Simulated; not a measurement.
## NMR crystallography of As2S3 with Bi replacing As: given against relaxed positions

Start: a supercell of As2S3 (space group P-1) built from a computed structure from the Materials Project (it need not be an observed phase), with all atoms left at the host's positions.

```
CELL_PARAMETERS angstrom
11.62864 0.00000 0.00000
0.01406 8.95693 0.00000
2.42470 2.06111 10.10809
ATOMIC_POSITIONS crystal
As 0.30365 0.64096 0.32460
As 0.80365 0.64096 0.32460
As 0.19635 0.35904 0.67540
As 0.69635 0.35904 0.67540
As 0.08992 0.82808 0.16640
As 0.58992 0.82808 0.16640
As 0.41008 0.17192 0.83360
As 0.91008 0.17192 0.83360
Bi 0.31189 0.32487 0.16991
As 0.81189 0.32487 0.16991
As 0.18811 0.67513 0.83009
As 0.68811 0.67513 0.83009
As 0.03326 0.13928 0.32857
As 0.53326 0.13928 0.32857
As 0.46674 0.86072 0.67143
As 0.96674 0.86072 0.67143
S 0.04822 0.07764 0.12666
S 0.54822 0.07764 0.12666
S 0.45178 0.92236 0.87334
S 0.95178 0.92236 0.87334
S 0.24682 0.87759 0.24625
S 0.74682 0.87759 0.24625
S 0.25318 0.12241 0.75375
S 0.75318 0.12241 0.75375
S 0.12279 0.37599 0.25363
S 0.62279 0.37599 0.25363
S 0.37721 0.62401 0.74637
S 0.87721 0.62401 0.74637
S 0.47005 0.72977 0.36815
S 0.97005 0.72977 0.36815
S 0.02995 0.27023 0.63185
S 0.52995 0.27023 0.63185
S 0.34895 0.22932 0.37154
S 0.84895 0.22932 0.37154
S 0.15105 0.77068 0.62846
S 0.65105 0.77068 0.62846
S 0.37248 0.57394 0.12483
S 0.87248 0.57394 0.12483
S 0.12752 0.42606 0.87517
S 0.62752 0.42606 0.87517
```

Atom numbers follow the list; atoms alike are taken as one site, whose name carries the number of the first.

All values are calculated (DFT, PBE, plane waves and PAW, scalar-relativistic, 420 eV cutoff, Γ-centred 2×2×2 k-points, Fermi–Dirac smearing 0.01 eV), not measured.

The largest force at the start is 7.7 eV/Å. Relaxing the ions at fixed cell moves them by 0.427 Å at most (atom 9, Bi) and 0.238 Å rms.

| site | atom | moved (Å) | first shell before | first shell after | V_zz before (10²¹ V/m²) | η before |
| --- | --- | --- | --- | --- | --- | --- |
| As3 | 3 | 0.229 | 3 S at 2.27–2.28 Å | 3 S at 2.29–2.32 Å | -16.97 | 0.05 |
| As4 | 4 | 0.248 | 3 S at 2.27–2.28 Å | 3 S at 2.30–2.31 Å | -16.97 | 0.05 |
| Bi | 9 | 0.427 | 3 S at 2.26–2.28 Å | 3 S at 2.56–2.60 Å | -52.0 | 0.06 |
| As13 | 13 | 0.300 | 3 S at 2.27–2.28 Å | 3 S at 2.27–2.31 Å | -16.78 | 0.12 |
| As14 | 14 | 0.150 | 3 S at 2.27–2.28 Å | 3 S at 2.26–2.31 Å | -16.95 | 0.03 |
| S17 | 17 | 0.163 | 2 As at 2.27–2.28 Å, angle 102° | 2 As at 2.29–2.31 Å, angle 103° | -18.36 | 0.58 |
| S21 | 21 | 0.293 | 2 As at 2.26–2.28 Å, angle 103° | 2 As at 2.27–2.31 Å, angle 102° | -19.74 | 0.51 |
| S25 | 25 | 0.356 | 1 Bi at 2.26 Å, 1 As at 2.28 Å, angle 103° | 1 As at 2.27 Å, 1 Bi at 2.56 Å, angle 99° | -16.04 | 0.76 |
| S33 | 33 | 0.189 | 1 As at 2.27 Å, 1 Bi at 2.28 Å, angle 105° | 1 As at 2.26 Å, 1 Bi at 2.59 Å, angle 102° | -15.39 | 0.94 |
| S37 | 37 | 0.310 | 1 Bi at 2.27 Å, 1 As at 2.28 Å, angle 102° | 1 As at 2.28 Å, 1 Bi at 2.60 Å, angle 99° | -14.98 | 0.90 |

Question: How do the gradients change?

Answer: 

```
site  atom  V_zz after  η after  change of V_zz
 As3     3      -16.08     0.13           +0.89
 As4     4      -15.96     0.04           +1.01
  Bi     9       -34.4     0.08          +17.61
As13    13      -16.51     0.15           +0.27
As14    14      -16.46     0.25           +0.49
 S17    17      -17.59     0.59           +0.77
 S21    21      -19.67     0.47           +0.07
 S25    25      -17.75     0.52           -1.71
 S33    33      -16.41     0.69           -1.02
 S37    37      -16.32     0.60           -1.34
```

The largest change of V_zz is on Bi, from -52.0 to -34.4. In per cent, |V_zz| changes by -6 to -2 on As, -34 on Bi, -4 to +11 on S (all sites that start above 0.5). Where |V_zz| stays above 0.1, η moves most on S37, from 0.90 to 0.60. The table leaves out 30 of the 40 sites, with |V_zz| up to 20.01; their tensors move by 2.04 at most along any direction. The statements above cover all sites. The host's own positions weren't relaxed first, so part of the change far from the defect can be the host's relaxation.

The defect repeats with the cell of 40 atoms, so it feels its images: sites between two images don't show the values beside a lone defect, and zeros or small values of η there can come from the images' arrangement. As and S carry a gradient in the pure host already, so the values there aren't the defect's effect alone. Spin–orbit coupling is left out, which by the program's warning shifts gradients at and beside heavy atoms such as Bi by some per cent, and by up to a factor of two.
Before: The neighbours have not yet relaxed around the defect (largest force 7.7 eV/Å), so the values at and beside it are those of a strained start, not of the defect in a real crystal.

Run times: of two timed runs behind this (inputs of 40 atoms), the shorter took 4.5 min of wall time and the longer 16 min, on 4 threads of Intel Xeon at 2.5 GHz (Skylake/Cascade Lake). Launch command: `dft run input.yaml --threads 4 --pin off --max-ram 8192MiB --backend cpu --events-out ev --progress --plain --runs-dir out`. The machines were shared with other jobs. The program was a development build.
